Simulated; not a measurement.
A plane-wave DFT run (scalar-relativistic PAW potentials unless the input names others): input and command.

```yaml
crystal:
  lattice:
    - [5.5333489451, 0.0, 0.0]
    - [-2.7666744725, 4.7920207545, 0.0]
    - [0.0, 0.0, 7.4033741309]
  atoms:
    - { symbol: Xx, position: [0.0, 0.0, 0.0] }
    - { symbol: Rb, position: [0.0, 0.0, 0.5] }
    - { symbol: Rb, position: [0.6666666667, 0.3333333333, 0.25] }
    - { symbol: Rb, position: [0.3333333333, 0.6666666667, 0.75] }
    - { symbol: S, position: [0.6666666667, 0.3333333333, 0.75] }
    - { symbol: S, position: [0.3333333333, 0.6666666667, 0.25] }
basis:
  ecutwfc: 500
kpoints:
  mp_grid: { grid: [6, 6, 4] }
hamiltonian:
  xc: r2scan
scf:
  occupations: { method: gaussian, width: 0.02 }
  max_iter: 100
output:
  forces: true
  eigenvalues: true
  stress: true
```

```bash
dft run input.yaml --threads 1 --pin off --max-ram 2560MiB --backend cpu --events-out ev --progress --plain --runs-dir out
```

Q: What is wrong with this input?

A: The program refuses it, because of an unknown element (crystal.atoms[0].symbol: "Rb" → "Xx"). With the sound run's settings it is accepted.

Abridged log:
```
Error: YAML parse error: error: line 7 column 17: `Xx` is not an element symbol (H … Og, case-exact)
 --> <input>:7:17
  |
5 |     - [0.0, 0.0, 7.4033741309]
6 |   atoms:
7 |     - { symbol: Xx, position: [0.0, 0.0, 0.0] }
  |                 ^ `Xx` is not an element symbol (H … Og, case-exact)
8 |     - { symbol: Rb, position: [0.0, 0.0, 0.5] }
9 |     - { symbol: Rb, position: [0.6666666667, 0.3333333333, 0.25] }
  |
```